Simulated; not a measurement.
## Property card for Al2Ru

Computed with DFT PBE, scalar-relativistic, plane waves, PAW.

Cutoff 420 eV; k points 10×10×10 on the computed 6-atom cell (Γ-centred); Gaussian smearing, width 0.01 eV; no spin polarisation.

The structure is relaxed at this level of theory with its symmetry kept. Whether it is the stable form of this composition wasn't checked.

Space group Fddd:1 (No. 70). a = 4.738 Å, b = 8.053 Å, c = 8.835 Å, α = 90.00°, β = 90.00°, γ = 90.00°
```tsv
atom	site	symmetry	x	y	z
Al	16f	.2.	0.7500	0.5790	0.2500
Ru	8b	222	0.7500	0.2500	0.2500
```

Q: Formation energy from the elements' standard states (uncorrected)?

A: -0.692 eV/atom.

Q: Kohn–Sham band gap?

A: 0.08 eV, indirect from Γ to (0.000, 0.323, 0.323).

Q: Löwdin character of the top 1 eV of the valence band?

A: Al 3p 49 %, Ru 4d 42 %.

Q: Löwdin character of the lowest 1 eV of the conduction band?

A: Ru 4d 58 %, Al 3p 33 %.

Q: Electron masses at the edge by Cartesian direction of the standard setting (m_e; degenerate bands sorted by energy; no spin-orbit coupling)?

A: x: 2.1; y: 1.8; z: 0.97.

Q: Hole masses at the edge by Cartesian direction of the standard setting (m_e; degenerate bands sorted by energy; no spin-orbit coupling)?

A: x: 0.13; y: 0.29; z: 0.48.

Q: Bulk modulus?

A: 167 GPa.

Q: Its pressure derivative?

A: 4.4.

Q: Bader charges (e)?

A: Al (4 in the cell) 1.52, Ru (2 in the cell) -3.05.

Time and hardware: 12 of the runs behind this took 1.9 s to 5.8 min of wall time each (median 71 s), on 1 to 4 threads of various AMD EPYC, Arm Neoverse and Intel Xeon processors (where recorded). Among them: PBE cell relaxation, 22 s on 4 threads; PBE single point, 5.8 min on one thread. This isn't a like-for-like benchmark. Some hosts were shared, so the times are rough. The program was a development build.
